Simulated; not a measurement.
**SmMn2Ge2: single point with PBEsol**

SmMn2Ge2:

```
Sm Ge Mn
1.0
    -2.06695    2.06695    5.54070
     2.06695   -2.06695    5.54070
     2.06695    2.06695   -5.54070
Sm Ge Mn
1 2 2
Direct
  0.00000 0.00000 0.00000
  0.38648 0.38648 0.00000
  0.61352 0.61352 0.00000
  0.25000 0.75000 0.50000
  0.75000 0.25000 0.50000
```

The cell is a database's computed one.

| Item | Value |
| --- | --- |
| Program | unnamed code |
| Task | single point |
| Functional | PBEsol |
| Potentials or basis | built-in PAW |
| Cutoff | 420 eV (not typed: the program's choice for these potentials) |
| k mesh | 9 × 9 × 9 |
| Occupations | fermi-dirac, width 0.05 eV |
| Spin | collinear spin, ferrimagnetic start |
| Starting moments | [5.0, 0.0, 0.0, -2.0, 4.0] μB |

The pressure is -6.7 GPa. The band gap on the k mesh is none (metal or under the smearing width), the net moment is 5.74 μB per cell and the absolute moment is 12.82 μB per cell. The site moments are Sm +5.58; Ge -0.01; Mn -3.18, +3.14 μB.

Stress tensor (GPa, compression positive):
```
-6.38  0.00  0.00
 0.00 -6.38  0.00
 0.00  0.00 -7.36
```

Levels at points of the mesh, in eV from the Fermi level:
Spin up:
```csv
k point,band 37,band 38,band 39,band 40,band 41,band 42,band 43,band 44
"(0.00, 0.00, 0.00)",-0.21,-0.18,-0.06,-0.04,0.19,0.19,0.49,0.62
```
Spin down:
```tsv
k point	band 30	band 31	band 32	band 33	band 34	band 35	band 36	band 37	band 38	band 39
(0.00, 0.00, 0.00)	-2.05	-1.08	-1.08	-0.06	-0.06	0.36	0.45	0.55	1.17	2.11
```

Run time: 43 s on 2 threads of Intel(R) Xeon(R) 6975P-C (Granite Rapids) (shared host), peak memory 0.81 GiB.

Caveat: the magnetic or orbital state may not be the lowest; spin-orbit coupling is left out, which moves the levels of the heavy elements; without U or exact exchange the f levels are misplaced, which can close gaps and shift moments and volumes; the PAW data sets come from PBE, with cores solved anew for the run's functional, which leaves a small shift of forces and pressure. The state reached can hang on the start; a lower one may exist.
